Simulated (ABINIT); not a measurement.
# SnS2 (Berndtite-2T) (P-3m1) in ABINIT: settings compared

The runs below take SnS2 (Berndtite-2T) through band structure, with LDA, AM05, PBE.

All numbers are computed with ABINIT 10.8.3 (patched build); they aren't measurements. Logs are shortened: lines on timing, memory, paths and dates and some standing lists are left out, and cuts for length are marked. The log counts tension as positive stress, the text compression.

### 1 The structure

The structure is trigonal, space group P-3m1 (No. 164). The conventional cell has a = 3.639 Å, b = 3.639 Å, c = 5.868 Å, α = 90.00°, β = 90.00°, γ = 120.00°. Sn (site symmetry -3m) has 6 S at 2.56 Å as nearest neighbours. S (site symmetry 3m) has 3 Sn at 2.56 Å as nearest neighbours.

### 2 Band structure, LDA

run.abi reads:

```
# Datasets: ground state, then fixed potential
ndtset 2

# Pseudopotentials
pp_dirpath "./"
pseudos "Sn.LDA_PW-JTH.xml, S.LDA_PW-JTH.xml"

# Structure
acell 3*1.0
rprim
     6.8767133675     0.0000000000     0.0000000000
    -3.4383566838     5.9554084709     0.0000000000
     0.0000000000     0.0000000000    11.0889128993
ntypat 2
znucl 50 16
natom 3
typat 1 2 2
xred
     0.0000000000     0.0000000000     0.0000000000
     0.6666666667     0.3333333333     0.7500000000
     0.3333333333     0.6666666667     0.2500000000

# Plane-wave basis
ecut 544.227725 eV
pawecutdg 40.0

# Exchange and correlation
ixc 7

# Bands and occupations
occopt 3
tsmear 0.05 eV

# SCF cycle
nstep 100

# Output
iomode 3
prtwf 0
prteig 0
prtebands 0
enunit 2
prtden1 1
prtvha1 1
prtvclmb1 1
prtpot1 1

# Dataset 1
kptopt1 1
ngkpt1 8 8 5
nshiftk1 1
shiftk1 0.0 0.0 0.0
nband1 17
tolvrs1 1.0e-9

# Dataset 2: bands along G-M-K-G-A-L-H-A
iscf2 -2
getden2 1
nband2 21
nbdbuf2 2
tolwfr2 1.0e-12
kptopt2 -7
ndivsm2 8
prteig2 1
kptbounds2
     0.0000000000     0.0000000000     0.0000000000
     0.5000000000     0.0000000000     0.0000000000
     0.3333333333     0.3333333333     0.0000000000
     0.0000000000     0.0000000000     0.0000000000
     0.0000000000     0.0000000000     0.5000000000
     0.5000000000     0.0000000000     0.5000000000
     0.3333333333     0.3333333333     0.5000000000
     0.0000000000     0.0000000000     0.5000000000
```

Potentials or basis: JTH PAW LDA v2.0.

Started as:

```console
$ abinit run.abi > log 2>&1
```

run.abo:

```text
.Version 10.8.3 of ABINIT
 DATASET    1 : space group P-3 m 1 (#164); Bravais hP (primitive hexag.)
================================================================================
 Values of the parameters that define the memory need for DATASET  1.
     intxc =       0    ionmov =       0      iscf =      17    lmnmax =      18
     lnmax =       6     mgfft =      48  mpssoang =       3    mqgrid =    3158
     natom =       3  nloc_mem =       2    nspden =       1   nspinor =       1
    nsppol =       1      nsym =      12    n1xccc =       1    ntypat =       2
    occopt =       3   xclevel =       1
       mpw =        1957          nfft =       43200          nkpt =          40
 PAW method is used; the additional fine FFT grid is defined by:
   mgfftf=        64    nfftf =    102400
================================================================================
================================================================================

 DATASET    2 : space group P-3 m 1 (#164); Bravais hP (primitive hexag.)
================================================================================
 Values of the parameters that define the memory need for DATASET  2.
     intxc =       0    ionmov =       0      iscf =      -2    lmnmax =      18
     lnmax =       6     mgfft =      48  mpssoang =       3    mqgrid =    3158
     natom =       3  nloc_mem =       2    nspden =       1   nspinor =       1
    nsppol =       1      nsym =      12    n1xccc =       1    ntypat =       2
    occopt =       3   xclevel =       1
       mpw =        1965          nfft =       43200          nkpt =          91
 PAW method is used; the additional fine FFT grid is defined by:
   mgfftf=        64    nfftf =    102400
================================================================================
================================================================================

--------------------------------------------------------------------------------
------------- Echo of variables that govern the present computation ------------
--------------------------------------------------------------------------------
 -outvars: echo values of preprocessed input variables --------
            acell      1.0000000000E+00  1.0000000000E+00  1.0000000000E+00 Bohr
              amu      1.18710000E+02  3.20660000E+01
             ecut      2.00000000E+01 Hartree
           enunit           2
           getden1          0
           getden2          1
             iscf1         17
             iscf2         -2
                       outvar_i_n : Printing only first  50 k-points.
              ixc           7
           jdtset        1    2
                       outvar_i_n : Printing only first  50 k-points.
           kptopt1          1
           kptopt2         -7
         kptrlatt        8    0    0      0    8    0      0    0    5
          kptrlen1     5.50137069E+01
          kptrlen2     3.00000000E+01
            natom           3
            nband1         17
            nband2         21
           nbdbuf1          0
           nbdbuf2          2
           ndtset           2
           ndivsm1          0
           ndivsm2          8
            ngfft          30      30      48
          ngfftdg          40      40      64
             nkpt1         40
             nkpt2         91
            nstep         100
             nsym          12
           ntypat           2
           occopt           3
        pawecutdg      4.00000000E+01 Hartree
        prtebands           0
           prteig1          0
           prteig2          1
           prtpot1          1
           prtpot2          0
         prtvclmb1          1
         prtvclmb2          0
           prtvha1          1
           prtvha2          0
            prtwf           0
            rprim      6.8767133675E+00  0.0000000000E+00  0.0000000000E+00
                      -3.4383566838E+00  5.9554084709E+00  0.0000000000E+00
                       0.0000000000E+00  0.0000000000E+00  1.1088912899E+01
           shiftk1     0.00000000E+00  0.00000000E+00  0.00000000E+00
[... 1023 lines left out ...]
fermie    :   1.88409280E-01
cartesian_stress_tensor: null
pressure_GPa: null
xred      :
- [  0.0000E+00,   0.0000E+00,   0.0000E+00, Sn]
- [  6.6667E-01,   3.3333E-01,   7.5000E-01,  S]
- [  3.3333E-01,   6.6667E-01,   2.5000E-01,  S]
cartesian_forces: null
force_length_stats: {min: null, max: null, mean: null, }
...

 Integrated electronic density in atomic spheres:
 ------------------------------------------------
 Atom  Sphere_radius  Integrated_density
    1        2.51086         11.96655271
    2        1.90380          3.54446270
    3        1.90380          3.54446270

================================================================================

 ----iterations are completed or convergence reached----

 Mean square residual over all n,k,spin=   62.876E-14; max=  99.952E-14
 reduced coordinates (array xred) for    3 atoms
       0.000000000000      0.000000000000      0.000000000000
       0.666666666667      0.333333333333      0.750000000000
       0.333333333333      0.666666666667      0.250000000000

 cartesian coordinates (angstrom) at end:
    1      0.00000000000000     0.00000000000000     0.00000000000000
    2      1.81949999875332     1.05048881409366     4.40099999701272
    3     -0.00000000001764     2.10097762818731     1.46699999900424
 length scales=  1.000000000000  1.000000000000  1.000000000000 bohr
              =  0.529177210544  0.529177210544  0.529177210544 angstroms
 Eigenvalues (hartree) for nkpt=  91  k points:
 kpt#   1, nband= 21, wtk=  1.00000, kpt=  0.0000  0.0000  0.0000 (reduced coord)
  -0.60280   -0.60280   -0.60119   -0.60007   -0.60007   -0.34671   -0.26784   -0.04761
   0.13971    0.13971    0.15125    0.15125    0.16451    0.22771    0.29075    0.35812
   0.35812    0.48770    0.51089    0.51089    0.54309
 kpt#   2, nband= 21, wtk=  1.00000, kpt=  0.0333  0.0000  0.0000 (reduced coord)
  -0.60283   -0.60277   -0.60117   -0.60009   -0.60007   -0.34624   -0.26749   -0.04745
   0.13376    0.13725    0.14989    0.15279    0.16464    0.23143    0.29369    0.35638
   0.35907    0.48918    0.50558    0.51147    0.54210
 kpt#   3, nband= 21, wtk=  1.00000, kpt=  0.0667  0.0000  0.0000 (reduced coord)
  -0.60290   -0.60269   -0.60111   -0.60015   -0.60007   -0.34483   -0.26647   -0.04700
   0.12029    0.13189    0.14425    0.15546    0.16477    0.24062    0.30147    0.35211
   0.36177    0.49078    0.49518    0.51308    0.53716
 kpt#   4, nband= 21, wtk=  1.00000, kpt=  0.1000  0.0000  0.0000 (reduced coord)
  -0.60304   -0.60256   -0.60101   -0.60023   -0.60006   -0.34248   -0.26482   -0.04637
   0.10369    0.12538    0.13494    0.15771    0.16457    0.25158    0.31119    0.34826
   0.36589    0.47734    0.49700    0.51524    0.52772
 kpt#   5, nband= 21, wtk=  1.00000, kpt=  0.1333  0.0000  0.0000 (reduced coord)
[... 332 lines left out ...]
  -0.60303   -0.60257   -0.60099   -0.60025   -0.60006   -0.33589   -0.27865   -0.01041
   0.09069    0.11764    0.12217    0.14299    0.15431    0.27328    0.31478    0.35839
   0.36101    0.45280    0.48062    0.49839    0.53307
 kpt#  89, nband= 21, wtk=  1.00000, kpt=  0.0392  0.0392  0.5000 (reduced coord)
  -0.60290   -0.60269   -0.60110   -0.60015   -0.60007   -0.33830   -0.28056   -0.00790
   0.09038    0.12692    0.13062    0.14846    0.15599    0.27399    0.30466    0.35242
   0.35382    0.46685    0.48058    0.49335    0.53016
 kpt#  90, nband= 21, wtk=  1.00000, kpt=  0.0196  0.0196  0.5000 (reduced coord)
  -0.60283   -0.60277   -0.60116   -0.60009   -0.60007   -0.33976   -0.28173   -0.00650
   0.08981    0.13380    0.13516    0.15409    0.15655    0.27365    0.29666    0.34922
   0.34964    0.47998    0.48103    0.49028    0.52103
 kpt#  91, nband= 21, wtk=  1.00000, kpt=  0.0000  0.0000  0.5000 (reduced coord)
  -0.60280   -0.60280   -0.60119   -0.60007   -0.60007   -0.34024   -0.28212   -0.00606
   0.08958    0.13645    0.13645    0.15657    0.15657    0.27333    0.29356    0.34829
   0.34829    0.47965    0.48927    0.48927    0.51410
 Eigenvalues (   eV  ) for nkpt=  91  k points:
 kpt#   1, nband= 21, wtk=  1.00000, kpt=  0.0000  0.0000  0.0000 (reduced coord)
 -16.40305  -16.40305  -16.35929  -16.32867  -16.32867   -9.43449   -7.28826   -1.29557
   3.80162    3.80162    4.11564    4.11564    4.47652    6.19618    7.91165    9.74504
   9.74504   13.27110   13.90191   13.90191   14.77835
 kpt#   2, nband= 21, wtk=  1.00000, kpt=  0.0333  0.0000  0.0000 (reduced coord)
 -16.40374  -16.40228  -16.35869  -16.32920  -16.32866   -9.42165   -7.27889   -1.29119
   3.63973    3.73463    4.07881    4.15764    4.48011    6.29746    7.99173    9.69763
   9.77067   13.31122   13.75764   13.91781   14.75133
 kpt#   3, nband= 21, wtk=  1.00000, kpt=  0.0667  0.0000  0.0000 (reduced coord)
 -16.40587  -16.40002  -16.35701  -16.33082  -16.32861   -9.38322   -7.25115   -1.27897
   3.27333    3.58882    3.92519    4.23036    4.48349    6.54757    8.20338    9.58135
   9.84418   13.35486   13.47453   13.96160   14.61694
 kpt#   4, nband= 21, wtk=  1.00000, kpt=  0.1000  0.0000  0.0000 (reduced coord)
 -16.40946  -16.39642  -16.35427  -16.33323  -16.32842   -9.31942   -7.20615   -1.26185
   2.82150    3.41189    3.67183    4.29149    4.47828    6.84574    8.46778    9.47672
   9.95644   12.98907   13.52416   14.02039   14.35998
 kpt#   5, nband= 21, wtk=  1.00000, kpt=  0.1333  0.0000  0.0000 (reduced coord)
[... 333 lines left out ...]
   2.46778    3.20126    3.32451    3.89095    4.19893    7.43624    8.56561    9.75229
   9.82351   12.32129   13.07838   13.56183   14.50546
 kpt#  89, nband= 21, wtk=  1.00000, kpt=  0.0392  0.0392  0.5000 (reduced coord)
 -16.40587  -16.39996  -16.35676  -16.33093  -16.32862   -9.20565   -7.63437   -0.21505
   2.45933    3.45368    3.55446    4.03972    4.24460    7.45564    8.29028    9.58990
   9.62805   12.70363   13.07726   13.42472   14.42650
 kpt#  90, nband= 21, wtk=  1.00000, kpt=  0.0196  0.0196  0.5000 (reduced coord)
 -16.40375  -16.40223  -16.35852  -16.32927  -16.32868   -9.24521   -7.66622   -0.17700
   2.44398    3.64098    3.67786    4.19299    4.26004    7.44644    8.07259    9.50275
   9.51413   13.06100   13.08961   13.34132   14.17800
 kpt#  91, nband= 21, wtk=  1.00000, kpt=  0.0000  0.0000  0.5000 (reduced coord)
 -16.40302  -16.40302  -16.35909  -16.32869  -16.32869   -9.25842   -7.67695   -0.16482
   2.43767    3.71294    3.71294    4.26053    4.26053    7.43776    7.98826    9.47733
   9.47733   13.05206   13.31372   13.31372   13.98946

== END DATASET(S) ==============================================================
================================================================================

 -outvars: echo values of variables after computation  --------
            acell      1.0000000000E+00  1.0000000000E+00  1.0000000000E+00 Bohr
           etotal1    -9.0647027167E+01
            fcart1     5.2207987145E-29 -9.0426886293E-29  4.5175090520E-21
                       5.2207987145E-29 -4.5213443147E-28 -7.4981237517E-05
                      -1.0441597429E-28  5.4256131776E-28  7.4981237517E-05
            rprim      6.8767133675E+00  0.0000000000E+00  0.0000000000E+00
                      -3.4383566838E+00  5.9554084709E+00  0.0000000000E+00
                       0.0000000000E+00  0.0000000000E+00  1.1088912899E+01
           strten1     2.2700618963E-05  2.2700618833E-05  3.0435108385E-05
                       0.0000000000E+00  0.0000000000E+00  3.2278288637E-14
           xangst      0.0000000000E+00  0.0000000000E+00  0.0000000000E+00
                       1.8194999988E+00  1.0504888141E+00  4.4009999970E+00
                      -1.7639622482E-11  2.1009776282E+00  1.4669999990E+00
             xred      0.0000000000E+00  0.0000000000E+00  0.0000000000E+00
                       6.6666666667E-01  3.3333333333E-01  7.5000000000E-01
                       3.3333333333E-01  6.6666666667E-01  2.5000000000E-01
 Calculation completed.
```

Run time: 2.1 min. Hardware: 1 thread of Arm Neoverse V2, shared host; peak memory 0.14 GiB.

What came out:

```yaml
Free_energy: -2466.6313 eV
Largest_force: 0.004 eV/Å
Band_gap_on_the_k_mesh: 1.28 eV, indirect (least direct gap 1.72 eV)
Valence_electrons_inside_the_program's_atomic_spheres: Sn 11.97; S 3.54
```

Forces in eV/Å, atoms in the order of the input:
```
Sn   0.000  0.000  0.000
S    0.000  0.000 -0.004
S    0.000  0.000  0.004
```

Levels at the corners of the path, in eV from the valence-band top:
| point | band 11 | band 12 | band 13 | band 14 | band 15 | band 16 |
| --- | --- | --- | --- | --- | --- | --- |
| Γ | -0.38 | -0.38 | -0.01 | 1.71 | 3.42 | 5.25 |
| M | -2.63 | -1.12 | -0.30 | 1.56 | 4.24 | 5.73 |
| K | -3.32 | -1.49 | -1.49 | 1.84 | 6.83 | 6.83 |
| Γ | -0.38 | -0.38 | -0.01 | 1.71 | 3.42 | 5.25 |
| A | -0.78 | -0.23 | -0.23 | 2.95 | 3.50 | 4.99 |
| L | -1.87 | -0.78 | -0.67 | 1.32 | 4.46 | 5.31 |
| H | -3.71 | -0.37 | -0.37 | 2.93 | 5.15 | 5.15 |
| A | -0.78 | -0.23 | -0.23 | 2.95 | 3.50 | 4.99 |

Caveat: the cutoff is too short for stress, so the log's stress isn't used; spin-orbit coupling is left out, which moves the levels of the heavy elements; an odd mesh through Γ misses points on the zone boundary, where band edges often lie.

### 3 Band structure, AM05

run.abi: that of step 2 with these lines changed.

```diff
@@ -5,3 +5,3 @@
 pp_dirpath "./"
-pseudos "Sn.LDA_PW-JTH.xml, S.LDA_PW-JTH.xml"
+pseudos "Sn.GGA_PBE-JTH_sp.xml, S.GGA_PBE-JTH.xml"
 
@@ -23,3 +23,3 @@
 # Plane-wave basis
-ecut 544.227725 eV
+ecut 20.0
 pawecutdg 40.0
@@ -27,3 +27,3 @@
 # Exchange and correlation
-ixc 7
+ixc -120135
 
@@ -31,3 +31,3 @@
 occopt 3
-tsmear 0.05 eV
+tsmear 0.00183747
 
@@ -41,7 +41,4 @@
 prtebands 0
-enunit 2
+enunit 1
 prtden1 1
-prtvha1 1
-prtvclmb1 1
-prtpot1 1
 
@@ -52,3 +49,3 @@
 shiftk1 0.0 0.0 0.0
-nband1 17
+nband1 12
 tolvrs1 1.0e-9
@@ -58,3 +55,3 @@
 getden2 1
-nband2 21
+nband2 16
 nbdbuf2 2
@@ -62,3 +59,3 @@
 kptopt2 -7
-ndivsm2 8
+ndivsm2 5
 prteig2 1
```

Potentials or basis: JTH PAW PBE v2.0 sp.

Started as:

```console
$ abinit run.abi > log 2>&1
```

run.abo:

```text
.Version 10.8.3 of ABINIT
 DATASET    1 : space group P-3 m 1 (#164); Bravais hP (primitive hexag.)
================================================================================
 Values of the parameters that define the memory need for DATASET  1.
     intxc =       0    ionmov =       0      iscf =      17    lmnmax =      13
     lnmax =       5     mgfft =      48  mpssoang =       3    mqgrid =    3158
     natom =       3  nloc_mem =       2    nspden =       1   nspinor =       1
    nsppol =       1      nsym =      12    n1xccc =       1    ntypat =       2
    occopt =       3   xclevel =       2
       mpw =        1957          nfft =       43200          nkpt =          40
 PAW method is used; the additional fine FFT grid is defined by:
   mgfftf=        64    nfftf =    102400
================================================================================
================================================================================

 DATASET    2 : space group P-3 m 1 (#164); Bravais hP (primitive hexag.)
[... 873 lines left out ...]

== END DATASET(S) ==============================================================
================================================================================

 -outvars: echo values of variables after computation  --------
            acell      1.0000000000E+00  1.0000000000E+00  1.0000000000E+00 Bohr
           etotal1    -2.4209812262E+01
            fcart1     3.1324792287E-28  1.8085377259E-28 -0.0000000000E+00
                      -1.5662396143E-28 -9.0426886295E-29 -1.9460867516E-03
                      -1.5662396143E-28 -9.0426886295E-29  1.9460867516E-03
            rprim      6.8767133675E+00  0.0000000000E+00  0.0000000000E+00
                      -3.4383566838E+00  5.9554084709E+00  0.0000000000E+00
                       0.0000000000E+00  0.0000000000E+00  1.1088912899E+01
           strten1    -6.7852213348E-05 -6.7852213436E-05 -7.7733054705E-05
                       0.0000000000E+00  0.0000000000E+00  2.1908452526E-14
           xangst      0.0000000000E+00  0.0000000000E+00  0.0000000000E+00
                       1.8194999988E+00  1.0504888141E+00  4.4009999970E+00
                      -1.7639622482E-11  2.1009776282E+00  1.4669999990E+00
             xred      0.0000000000E+00  0.0000000000E+00  0.0000000000E+00
                       6.6666666667E-01  3.3333333333E-01  7.5000000000E-01
                       3.3333333333E-01  6.6666666667E-01  2.5000000000E-01
 Calculation completed.
```

Run time: 56 s. Hardware: 1 thread of Arm Neoverse V2, shared host; peak memory 0.14 GiB.

What came out:

```yaml
Free_energy: -658.7826 eV
Largest_force: 0.100 eV/Å
Band_gap_on_the_k_mesh: 1.36 eV, indirect (least direct gap 1.89 eV)
Valence_electrons_inside_the_program's_atomic_spheres: Sn 2.56; S 3.55
```

Forces on the atoms (eV/Å):
```
Sn   0.000  0.000  0.000
S    0.000  0.000 -0.100
S    0.000  0.000  0.100
```

Levels at the corners of the path, in eV from the valence-band top:
```tsv
point	band 4	band 5	band 6	band 7	band 8	band 9	band 10	band 11	band 12	band 13
Γ	-0.67	-0.67	-0.45	-0.45	-0.01	1.88	3.57	5.32	5.32	8.74
M	-4.51	-2.83	-2.64	-1.13	-0.37	1.61	4.40	5.80	6.02	7.54
K	-3.70	-3.70	-3.33	-1.50	-1.50	1.94	6.92	6.92	7.65	7.85
Γ	-0.67	-0.67	-0.45	-0.45	-0.01	1.88	3.57	5.32	5.32	8.74
A	-1.98	-0.76	-0.76	-0.31	-0.31	3.04	3.64	5.05	5.05	8.63
L	-4.97	-2.48	-1.89	-0.82	-0.73	1.39	4.66	5.43	6.21	6.85
H	-4.23	-4.23	-3.71	-0.41	-0.41	2.99	5.27	5.27	6.98	8.64
A	-1.98	-0.76	-0.76	-0.31	-0.31	3.04	3.64	5.05	5.05	8.63
```

Caveat: the cutoff is too short for stress, so the log's stress isn't used; the PAW data sets were made with another functional, which shifts forces and pressure a little; spin-orbit coupling is left out, which moves the levels of the heavy elements; this set keeps more shells in the core, which shifts pressures and gaps; an odd mesh through Γ misses points on the zone boundary, where band edges often lie; this functional lacks dispersion, which binds the layers, so the pressure and a relaxed spacing across them are unreliable.

(Part 1 of 2 ends here.)
